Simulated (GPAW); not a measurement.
**HgS: equation of state with PBEsol**

Crystal: HgS.

```
CELL_PARAMETERS angstrom
0.00000 2.92585 2.92585
2.92585 0.00000 2.92585
2.92585 2.92585 0.00000
ATOMIC_POSITIONS crystal
Hg 0.00000 0.00000 0.00000
S 0.75000 0.75000 0.75000
```

Measurements of this composition are mostly on another form, of space group No. 152.

```yaml
Program: GPAW 26.7.0
Task: equation of state
Functional: PBEsol
Potentials_or_basis: PAW data sets generated in the run's folder for this functional
Cutoff: 600 eV
Basis: pw
k_mesh: 8 × 8 × 8
Occupations: fermi-dirac, width 0.05 eV
Spin: no spin polarisation
```

```
Equilibrium volume                      : 25.61 Å³/atom
Bulk modulus                            : 60 GPa
Pressure derivative of the bulk modulus : 4.9
```

Energy against volume, from the lowest point:
```csv
volume (Å³/atom),energy (meV/atom)
23.544,36.82
24.045,20.28
24.546,9.01
25.047,2.42
25.548,0.00
26.049,1.30
26.550,5.91
```

Wall time 2.2 min on 1 thread of Arm Neoverse V1, on a shared host, peak memory 0.2 GiB.

The run has no spin-orbit coupling, so splittings on Hg are missing. Zero-point motion and thermal expansion aren't in these numbers.
